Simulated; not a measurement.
Property card for SiO2

Theory: DFT r2SCAN, scalar-relativistic, plane waves, PAW.

Plane waves to 500 eV, a k mesh through Γ of 6×6×6 on the computed 18-atom cell and Gaussian smearing (0.02 eV); no spin polarisation.

The structure is relaxed at this level of theory with its symmetry kept. This form isn't the usual stable structure of the compound.

```xyz
18
Lattice="6.2566 3.6122 2.3750 -6.2566 3.6122 2.3750 0.0000 -7.2245 2.3750" Properties=species:S:1:pos:R:3 pbc="T T T"
Si   -3.2293   -3.4126    4.4951
Si   -1.3407    4.5029    4.4951
Si    3.2293    3.4126    2.6298
Si    1.3407   -4.5029    2.6298
Si    4.5700   -1.0903    4.4951
Si   -4.5700    1.0903    2.6298
O     1.9855   -4.2613    4.0836
O     4.2414    2.1751    2.8270
O    -2.6976   -3.8502    3.0413
O    -1.9855    4.2613    3.0413
O     4.0044   -2.5856    4.2979
O     0.2370    4.7608    4.2979
O    -0.2370   -4.7608    2.8270
O    -4.2414   -2.1751    4.2979
O    -4.0044    2.5856    2.8270
O     4.6832   -0.4111    3.0413
O    -4.6832    0.4111    4.0836
O     2.6976    3.8502    4.0836
```

**Question.** Formation energy from the elements' standard states (uncorrected)?

**Answer.** -3.006 eV/atom.

**Question.** Generalised Kohn–Sham band gap?

**Answer.** 6.44 eV, indirect from T to Γ.

**Question.** Löwdin character of the top 1 eV of the valence band?

**Answer.** O 2p 97 %.

**Question.** Electron masses at the edge by Cartesian direction of the standard setting (m_e; degenerate bands sorted by energy; no spin-orbit coupling)?

**Answer.** x: 0.60; y: 0.60; z: 0.61.

**Question.** Hole masses at the edge by Cartesian direction of the standard setting (m_e; degenerate bands sorted by energy; no spin-orbit coupling)?

**Answer.** x: 3.6; y: 3.6; z: 12.

Run times: 4 of the runs behind this (inputs of 2 to 18 atoms) took 3 to 68 s of wall time each, on 1 to 4 threads of Intel Xeon 6975P-C (Granite Rapids), where recorded. Among them: r2SCAN single point, 68 s on 4 threads. Launch command of the longest: `dft run input.yaml --threads 4 --pin off --max-ram 10240MiB --backend cpu --events-out ev --progress --plain --runs-dir out`. Some hosts were shared, and the program was a development build.
